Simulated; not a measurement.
# Structure relaxation of ZrNi₃

Theory: DFT PBE, scalar-relativistic, plane waves, PAW. Cutoff 420 eV, Γ-centred k mesh, Gaussian smearing, no spin polarisation in the final step.

A relaxed cell is given with its space group left out.

```xyz
8
Lattice="5.3144 0.0000 0.0000 -2.6572 4.6024 0.0000 0.0000 0.0000 4.3132" Properties=species:S:1:pos:R:3 pbc="T T T"
Zr    0.0000    3.0683    1.0783
Zr    2.6572    1.5341    3.2349
Ni    2.6572    3.1659    1.0783
Ni   -1.4132    3.8842    3.2349
Ni    1.2440    0.7182    1.0783
Ni    0.0000    1.4365    3.2349
Ni    4.0704    0.7182    1.0783
Ni    1.4132    3.8842    3.2349
```

The zero of energy is the elements' standard structures at the same level; no fitted shifts are applied.

(1) What space group does it have?

(2) What is its formation energy per atom?

(3) Is it a metal?

## Answers

(1) P6_3/mmc (No. 194). Conventional cell: a = 5.314 Å, c = 4.313 Å. Zr is coordinated by 12 Ni at 2.66–2.70 Å; Ni has 6 Ni at 2.49–2.59 Å, 4 Zr at 2.66–2.70 Å and 2 Ni at 2.83 Å.

(2) -0.48 eV/atom.

(3) Yes, bands cross the Fermi level on the 12×12×10 mesh.

The final run used a 12×12×10 mesh on its 8-atom cell and 0.10 eV smearing. The k mesh leaves about 4 meV/atom of noise in metals.

Cost: 3 runs of about 1.6 core-minutes in all, on AMD EPYC 9R45 (Zen 5) (shared hosts).